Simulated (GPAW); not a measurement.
# TiSi (Amm2) in GPAW: notebook

The runs below take TiSi through relaxation of cell and atoms, with PBEsol.

All numbers are computed with GPAW 26.7.0; they aren't measurements. Logs are shortened: lines on timing, memory, paths and dates and some standing lists are left out, and cuts for length are marked. The log counts tension as positive stress, the text compression.

## Step 1: Starting point

Symmetry: Amm2, No. 38, orthorhombic system. Conventional cell: a = 3.799 Å, b = 3.613 Å, c = 4.279 Å, α = 90.00°, β = 90.00°, γ = 90.00°. Ti (site symmetry mm2) is surrounded by 8 Si at 2.62 to 2.90 Å and 4 Ti at 2.80 Å. Around Si (site symmetry mm2) lie 8 Ti at 2.62 to 2.90 Å and 4 Si at 2.80 Å.

The cell comes from a database or a generator and needn't be the stable form of this composition.

## Step 2: Relaxation of cell and atoms, PBEsol, target pressure 20 GPa, at which the enthalpy is minimised

The input, run.py:

```python
from ase import Atoms
from ase.filters import FrechetCellFilter
from ase.io import write
from ase.optimize import BFGS
from ase.units import GPa
from gpaw import GPAW, PW, setup_paths

setup_paths.insert(0, '.')

atoms = Atoms(['Ti', 'Si'],
              cell=[[3.798949, 0.0, 0.0],
                    [0.0, 1.806697, 2.139481],
                    [0.0, -1.806697, 2.139481]],
              scaled_positions=[[0.0, 0.044836, 0.044836],
                                [0.5, 0.556664, 0.556664]],
              pbc=True)

calc = GPAW(mode=PW(600),
            xc='PBEsol',
            kpts={'size': (6, 8, 8), 'gamma': True},
            occupations={'name': 'fermi-dirac', 'width': 0.05},
            nbands=18,
            convergence={'density': 1e-05, 'forces': 0.0001},
            maxiter=150,
            txt='gpaw.txt')
atoms.calc = calc
opt = BFGS(FrechetCellFilter(atoms, scalar_pressure=20 * GPa), trajectory='relax.traj', logfile='-')
done = opt.run(fmax=0.02, steps=60)
calc.write('gs.gpw')
write('result.traj', atoms)
print('Converged:', done)
print('Cell:', atoms.cell.cellpar().round(4))
print('Volume:', round(atoms.get_volume(), 4))
print(atoms.get_scaled_positions().round(5))
```

Potentials or basis: PAW data sets generated in the run's folder for this functional, pw.

Launch:

```console
$ gpaw-setup -f PBEsol Si Ti
$ OMP_NUM_THREADS=1 python run.py
```

gpaw.txt:

```text
__  _  _
 | _ |_)|_||  |
 |__||  | ||/\| - 26.7.0

Input parameters:
  mode=PW(ecut=600.0),
  convergence={'density': 1e-05, 'forces': 0.0001},
  kpts=MonkhorstPack(size=(6, 8, 8), gamma=True),
  maxiter=150,
  nbands=18,
  occupations=Occupations(name='fermi-dirac', width=0.05),
  xc=XC(name='PBEsol')

Diagonalizing LCAO Hamiltonian
Converting LCAO to pw mode

           Si

       Ti

Atoms  # Å, Bohr magnetons
|   | symbol |        x |         y |        z |    initial magnetic moments |
|---|--------|----------|-----------|----------|-----------------------------|
| 0 |     Ti | 0.000000 | -0.000000 | 0.191852 | ( 0.0000,  0.0000,  0.0000) |
| 1 |     Si | 1.899474 |  0.000000 | 2.381944 | ( 0.0000,  0.0000,  0.0000) |

Unit cell  # Å
| periodic |        x |         y |        z |  lengths |    angles |
|----------|----------|-----------|----------|----------|-----------|
|      yes | 3.798949 |  0.000000 | 0.000000 | 3.798949 | 80.359223 |
|      yes | 0.000000 |  1.806697 | 2.139481 | 2.800274 | 90.000000 |
|      yes | 0.000000 | -1.806697 | 2.139481 | 2.800274 | 90.000000 |

Number of symmetries: 4
Symmetry operations  # r_c * U_cc + t_c -> r_c
|   | kind |            matrix            |
|---|------|------------------------------|
| 0 |  E   |  1, 0, 0,  0, 1, 0,  0, 0, 1 |
| 1 |  σ   |  1, 0, 0,  0, 0, 1,  0, 1, 0 |
| 2 |  σ   | -1, 0, 0,  0, 1, 0,  0, 0, 1 |
| 3 |  C2  | -1, 0, 0,  0, 0, 1,  0, 1, 0 |

BZ-sampling:
  Number of BZ points: 384
  Number of IBZ points: 84

  Monkhorst-Pack size: [6, 8, 8]
  Monkhorst-Pack shift: [0.08333333333333333, 0.0625, 0.0625]
[... 163 lines left out ...]
|          0 |       -46.754 |     2.000 |
|          1 |       -23.285 |     2.000 |
|          2 |       -22.867 |     2.000 |
|          3 |       -22.768 |     2.000 |
|          4 |        -1.954 |     2.000 |
|          5 |         7.316 |     2.000 |
[... 8 lines left out ...]
|         14 |        18.234 |     0.000 |
|         15 |        22.114 |     0.000 |
|        ... |               |           |
|         17 |        26.749 |     0.000 |

No gap
No difference between direct/indirect transitions

Stress tensor  # eV/Ang^3
|        x |        y |        z |
|----------|----------|----------|
| 0.020537 | 0.000000 | 0.000000 |
| 0.000000 | 0.017979 | 0.000000 |
| 0.000000 | 0.000000 | 0.038112 |

Forces  # eV/Ang
|       x |       y |        z |
|---------|---------|----------|
| 0.00000 | 0.00000 |  0.03291 |  # Ti   0
| 0.00000 | 0.00000 | -0.03288 |  # Si   1

Interpolating wave functions to new cell

           Si

       Ti

Atoms  # Å, Bohr magnetons
|   | symbol |        x |         y |        z |    initial magnetic moments |
|---|--------|----------|-----------|----------|-----------------------------|
| 0 |     Ti | 0.000000 | -0.000000 | 0.189063 | ( 0.0000,  0.0000,  0.0000) |
| 1 |     Si | 1.870732 |  0.000000 | 2.341119 | ( 0.0000,  0.0000,  0.0000) |

Unit cell  # Å
| periodic |        x |         y |        z |  lengths |    angles |
|----------|----------|-----------|----------|----------|-----------|
|      yes | 3.741464 |  0.000000 | 0.000000 | 3.741464 | 80.478527 |
|      yes | 0.000000 |  1.779836 | 2.103226 | 2.755245 | 90.000000 |
|      yes | 0.000000 | -1.779836 | 2.103226 | 2.755245 | 90.000000 |

Number of symmetries: 4
Symmetry operations  # r_c * U_cc + t_c -> r_c
|   | kind |            matrix            |
|---|------|------------------------------|
| 0 |  E   |  1, 0, 0,  0, 1, 0,  0, 0, 1 |
| 1 |  σ   |  1, 0, 0,  0, 0, 1,  0, 1, 0 |
| 2 |  σ   | -1, 0, 0,  0, 1, 0,  0, 0, 1 |
| 3 |  C2  | -1, 0, 0,  0, 0, 1,  0, 1, 0 |

BZ-sampling:
  Number of BZ points: 384
  Number of IBZ points: 84

  Monkhorst-Pack size: [6, 8, 8]
  Monkhorst-Pack shift: [0.08333333333333333, 0.0625, 0.0625]
[... 163 lines left out ...]
|          0 |       -46.073 |     2.000 |
|          1 |       -22.618 |     2.000 |
|          2 |       -22.159 |     2.000 |
|          3 |       -22.048 |     2.000 |
|          4 |        -1.663 |     2.000 |
|          5 |         7.757 |     2.000 |
[... 8 lines left out ...]
|         14 |        18.934 |     0.000 |
|         15 |        23.308 |     0.000 |
|        ... |               |           |
|         17 |        27.680 |     0.000 |

No gap
No difference between direct/indirect transitions

Stress tensor  # eV/Ang^3
|         x |         y |        z |
|-----------|-----------|----------|
| -0.028092 |  0.000000 | 0.000000 |
|  0.000000 | -0.026778 | 0.000000 |
|  0.000000 |  0.000000 | 0.005510 |

Forces  # eV/Ang
|       x |        y |        z |
|---------|----------|----------|
| 0.00000 | -0.00000 |  0.03991 |  # Ti   0
| 0.00000 |  0.00000 | -0.03990 |  # Si   1

Interpolating wave functions to new cell

           Si

       Ti

Atoms  # Å, Bohr magnetons
|   | symbol |         x |         y |        z |    initial magnetic moments |
|---|--------|-----------|-----------|----------|-----------------------------|
| 0 |     Ti | -0.000000 | -0.000000 | 0.182866 | ( 0.0000,  0.0000,  0.0000) |
| 1 |     Si |  1.812086 |  0.000000 | 2.241331 | ( 0.0000,  0.0000,  0.0000) |

Unit cell  # Å
| periodic |         x |         y |         z |  lengths |    angles |
|----------|-----------|-----------|-----------|----------|-----------|
|      yes |  3.624173 |  0.000000 | -0.000000 | 3.624173 | 81.073705 |
|      yes | -0.000000 |  1.723323 |  2.015127 | 2.651524 | 90.000000 |
|      yes |  0.000000 | -1.723323 |  2.015127 | 2.651524 | 90.000000 |

Number of symmetries: 4
Symmetry operations  # r_c * U_cc + t_c -> r_c
|   | kind |            matrix            |
|---|------|------------------------------|
| 0 |  E   |  1, 0, 0,  0, 1, 0,  0, 0, 1 |
| 1 |  σ   |  1, 0, 0,  0, 0, 1,  0, 1, 0 |
| 2 |  σ   | -1, 0, 0,  0, 1, 0,  0, 0, 1 |
| 3 |  C2  | -1, 0, 0,  0, 0, 1,  0, 1, 0 |
[... 358 lines left out ...]
convergence criteria:
- Maximum integral of absolute [dens]ity change: 1e-05 electrons / valence electron
- Maximum change in the atomic [forces] across last 2 cycles: 0.0001 eV/Ang OR
Maximum error relative to the maximum force is below inf
- Maximum [total energy] change in last 3 cyles: 0.0005 eV / valence electron
- Maximum integral of absolute [eigenst]ate change: 4e-08 eV^2 / valence electron
maximum number of iterations: 150

SCF iterations
|iter     | |      energy | eigst |  dens |force |
|---------|-|-------------|-------|-------|------|
|iter:   1| |  -13.952787 | -1.45 |       |      |
|iter:   2| |  -13.951804 | -4.35 | -2.24 |      |
|iter:   3| |  -13.949825c| -3.88 | -2.30 |      |
|iter:   4| |  -13.949737c| -5.07 | -2.74 |      |
|iter:   5| |  -13.949757c| -5.45 | -3.12 |      |
|iter:   6| |  -13.949758c| -6.49 | -3.79 |      |
|iter:   7| |  -13.949758c| -7.80c| -4.37 |      |
|iter:   8| |  -13.949758c| -8.46c| -5.11c|      |
|iter:   9| |  -13.949758c| -9.07c| -5.61c|-3.99 |
|iter:  10| |  -13.949758c| -9.80c| -6.50c|-5.16c|

Converged in 10 steps
Energy contributions relative to reference atoms: (reference = -31069.444358)

Energy contributions:
  Kinetic:          25.233093
  Coulomb:         -19.324137
  Zero:             -0.055023
  External:          0.000000
  Xc:              -19.799032
  Entropy:          -0.009318
  Spinorbit:         0.000000
  ----------------------------
  Free energy:     -13.954416
  Extrapolated:    -13.949758

dipole moment: (-11.579452, -0.000000, -10.336856)  # |e|*Ang
[... 1867 lines left out ...]
Stress tensor  # eV/Ang^3
|         x |         y |         z |
|-----------|-----------|-----------|
| -0.125903 |  0.000000 | -0.000000 |
|  0.000000 | -0.125436 |  0.000000 |
| -0.000000 |  0.000000 | -0.125260 |

Forces  # eV/Ang
|       x |        y |        z |
|---------|----------|----------|
| 0.00000 |  0.00000 |  0.00202 |  # Ti   0
| 0.00000 | -0.00000 | -0.00191 |  # Si   1

# Writing to gs.gpw (mode='')
```

stdout:

```text
Step          Energy          fmax
BFGS:    0      -10.456340        2.392711
BFGS:    1      -10.629224        1.825523
BFGS:    2      -10.771701        0.577208
BFGS:    3      -10.780323        0.434524
BFGS:    4      -10.793898        0.479562
BFGS:    5      -10.810420        0.291942
BFGS:    6      -10.813107        0.113306
BFGS:    7      -10.813259        0.032037
BFGS:    8      -10.813227        0.026041
BFGS:    9      -10.813238        0.023199
BFGS:   10      -10.813275        0.023056
BFGS:   11      -10.813343        0.013555
Converged: True
Cell: [ 3.7337  2.6076  2.6076 84.4148 90.     90.    ]
Volume: 25.2674
[[0.      0.05067 0.05067]
 [0.5     0.55083 0.55083]]
```

Wall time 3.1 min (1 thread of Arm Neoverse V2, shared host); peak memory 0.24 GiB.

What came out:

| Quantity | Value |
| --- | --- |
| Free energy | -13.9675 eV |
| Relaxed volume | 12.63 Å³/atom |
| Relaxed cell | a = 3.734 Å, b = 2.608 Å, c = 2.608 Å, α = 84.41°, β = 90.00°, γ = 90.00° |
| Space group after relaxing (to 0.05 Å) | Cmmm (No. 65) |
| Energy change on relaxing (the enthalpy is what falls) | +75.9 meV/atom |
| Ionic steps | 12 |
| Pressure after relaxing | 20.1 GPa |
| Band gap on the k mesh | none (metal or under the smearing width) |

Forces on the atoms (eV/Å):
```
Ti   0.000  0.000  0.002
Si   0.000  0.000 -0.002
```

The path:
| step | energy change (eV) | largest force (eV/Å) | pressure (GPa) | volume (Å³) |
| --- | --- | --- | --- | --- |
| 1 | 0.0000 | 0.0329 | -4.09 | 29.37 |
| 2 | -0.0038 | 0.0399 | 2.64 | 28.01 |
| 3 | 0.2072 | 0.0973 | 22.96 | 25.17 |
| 4 | 0.1666 | 0.0901 | 20.45 | 25.43 |
| 5 | 0.1293 | 0.0793 | 18.18 | 25.62 |
| 6 | 0.1137 | 0.0499 | 17.42 | 25.60 |
| 7 | 0.1360 | 0.0303 | 18.89 | 25.40 |
| 8 | 0.1473 | 0.0305 | 19.75 | 25.30 |
| 9 | 0.1511 | 0.0289 | 20.04 | 25.27 |
| 10 | 0.1519 | 0.0257 | 20.11 | 25.27 |
| 11 | 0.1529 | 0.0106 | 20.20 | 25.26 |
| 12 | 0.1518 | 0.0020 | 20.11 | 25.27 |

Final structure:
```
Ti Si
1.0
     3.73370    0.00000    0.00000
     0.00000    1.75184    1.93151
     0.00000   -1.75184    1.93151
Ti Si
1 1
Direct
  0.00000 0.05067 0.05067
  0.50000 0.55083 0.55083
```

Levels at points of the mesh, in eV from the Fermi level:
| k point | band 5 | band 6 | band 7 | band 8 | band 9 | band 10 | band 11 | band 12 |
| --- | --- | --- | --- | --- | --- | --- | --- | --- |
| (0.00, 0.00, 0.00) | -12.83 | -3.05 | -2.24 | -1.64 | 2.11 | 2.63 | 3.80 | 6.52 |
| (0.00, 0.50, 0.00) | -7.89 | -7.21 | -3.66 | -0.95 | 1.78 | 2.91 | 4.83 | 5.05 |
| (0.00, 0.50, 0.50) | -5.98 | -3.77 | -2.08 | -1.61 | -1.35 | -0.82 | 3.44 | 3.50 |
| (0.50, 0.00, 0.00) | -11.37 | -7.10 | -1.33 | 0.14 | 1.16 | 1.88 | 3.85 | 6.88 |
| (0.50, 0.50, 0.00) | -8.60 | -5.61 | -2.62 | -1.91 | 1.25 | 1.92 | 2.43 | 3.65 |
| (0.50, 0.50, 0.50) | -5.37 | -4.55 | -4.18 | -2.19 | 2.10 | 2.44 | 3.52 | 4.50 |

Caveat: the real-space grid changes only in steps as the cell moves.

## Step 3: Relaxation of cell and atoms, PBEsol, target pressure 30 GPa, at which the enthalpy is minimised

run.py: that of step 2 with these lines changed.

```diff
@@ -26,3 +26,3 @@
 atoms.calc = calc
-opt = BFGS(FrechetCellFilter(atoms, scalar_pressure=20 * GPa), trajectory='relax.traj', logfile='-')
+opt = BFGS(FrechetCellFilter(atoms, scalar_pressure=30 * GPa), trajectory='relax.traj', logfile='-')
 done = opt.run(fmax=0.02, steps=60)
```

Potentials or basis: PAW data sets generated in the run's folder for this functional, pw.

Launch:

```console
$ gpaw-setup -f PBEsol Si Ti
$ OMP_NUM_THREADS=1 python run.py
```

Wall time 2.6 min (1 thread of Arm Neoverse V2, shared host); peak memory 0.24 GiB.

It converged, with:

* Free energy: -13.8063 eV
* Relaxed volume: 12.13 Å³/atom
* Relaxed cell: a = 3.696 Å, b = 2.568 Å, c = 2.568 Å, α = 84.72°, β = 90.00°, γ = 90.00°
* Space group after relaxing (to 0.05 Å): Cmmm (No. 65)
* Energy change on relaxing (the enthalpy is what falls): +156.4 meV/atom
* Ionic steps: 10
* Pressure after relaxing: 30.1 GPa
* Largest force after relaxing: 0.022 eV/Å
* Band gap on the k mesh: none (metal or under the smearing width)

Forces on the atoms (eV/Å):
```
Ti   0.000  0.000  0.022
Si   0.000  0.000 -0.022
```

Stress tensor (GPa, compression positive):
```
30.23  0.00  0.00
 0.00 29.98  0.00
 0.00  0.00 30.18
```

Step by step:
```
step  energy change (eV)  largest force (eV/Å)  pressure (GPa)  volume (Å³)
   1              0.0000                0.0329           -4.09        29.37
   2              0.0123                0.0457            5.80        27.47
   3              0.4209                0.1263           35.12        24.00
   4              0.3287                0.1128           30.31        24.41
   5              0.2850                0.0994           28.18        24.56
   6              0.2594                0.0539           27.16        24.56
   7              0.2907                0.0303           28.81        24.38
   8              0.3073                0.0279           29.78        24.29
   9              0.3116                0.0259           30.05        24.27
  10              0.3129                0.0223           30.13        24.26
```

Final structure:
```
CELL_PARAMETERS angstrom
3.69563 0.00000 0.00000
0.00000 1.72996 1.89724
0.00000 -1.72996 1.89724
ATOMIC_POSITIONS crystal
Ti 0.00000 0.04997 0.04997
Si 0.50000 0.55153 0.55153
```

Levels at points of the mesh, in eV from the Fermi level:
```
           k point  band 4  band 5  band 6  band 7  band 8  band 9  band 10  band 11  band 12  band 13
(0.00, 0.00, 0.00)  -31.90  -13.09   -3.17   -2.25   -1.74    2.23     2.75     4.04     6.89     7.31
(0.00, 0.50, 0.00)  -31.86   -7.91   -7.41   -3.83   -0.98    1.86     3.08     4.95     5.14     5.43
(0.00, 0.50, 0.50)  -32.45   -6.09   -3.78   -2.12   -1.70   -1.46    -0.92     3.66     3.77     5.62
(0.50, 0.00, 0.00)  -31.90  -11.56   -7.20   -1.42    0.09    1.28     1.98     4.09     6.90     8.85
(0.50, 0.50, 0.00)  -31.86   -8.76   -5.76   -2.56   -1.92    1.27     2.00     2.58     3.84     7.45
(0.50, 0.50, 0.50)  -32.49   -5.53   -4.74   -4.35   -1.94    2.05     2.57     3.77     4.70     5.43
```

Caveat: the real-space grid changes only in steps as the cell moves; the volume moved by over 15 % at a fixed basis, so the end points are rough.
